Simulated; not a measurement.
AgO:

```
Ag O
1.0
     0.00000    2.40800    2.40800
     2.40800    0.00000    2.40800
     2.40800    2.40800    0.00000
Ag O
1 1
Cartesian
  0.0000 0.0000 0.0000
  3.6120 3.6120 3.6120
```

- Program: an electronic-structure code
- Task: single point
- Functional: PBE
- Potentials or basis: all-electron LAPW, scalar-relativistic
- Cutoff: 393 eV (chosen from the basis error)
- Basis error allowed: 0.001 eV/atom
- k mesh: 10 × 10 × 10
- Occupations: fermi-dirac, width 0.05 eV
- Spin: no spin polarisation

On this cell: pressure 18.1 GPa; largest force zero by symmetry; band gap on the k mesh none (metal or under the smearing width).

The same run follows on a disturbed copy (atoms moved at random, drawn with an rms of 0.05 Å):

```
Ag O
1.0
     0.00000    2.40800    2.40800
     2.40800    0.00000    2.40800
     2.40800    2.40800    0.00000
Ag O
1 1
Direct
  0.01559 0.98792 0.98728
  0.74826 0.74393 0.74886
```

**Question.** What does the disturbed cell give?

**Answer.** The energy (extrapolated to zero smearing) moves by +2.9 meV/atom; pressure 18.3 GPa; largest force 0.274 eV/Å; band gap on the k mesh none (metal or under the smearing width).

Forces on the atoms (eV/Å):
```
Ag   0.197 -0.121 -0.147
O   -0.197  0.121  0.147
```

Stress tensor (GPa, compression positive):
```
18.23 -1.62 -1.09
-1.62 18.30  2.34
-1.09  2.34 18.27
```

Caveats: an odd number of electrons without spin polarisation forces a metal; a magnetic or distorted state may lie lower; so large a pressure means that the cell lies far from this level's equilibrium, or that cutoff or potentials fall short (some runs).

Of two timed runs behind this (PBE single point; inputs of 2 atoms), the shorter needed 25 s of wall time and the longer 4.1 min, on one thread of Arm Neoverse V1. Launch command: `dft run input.yaml --threads 1 --pin off --max-ram 2560MiB --backend cpu --events-out ev --progress --plain --runs-dir out`. The hosts were shared, so the times are rough. The program was a development build.
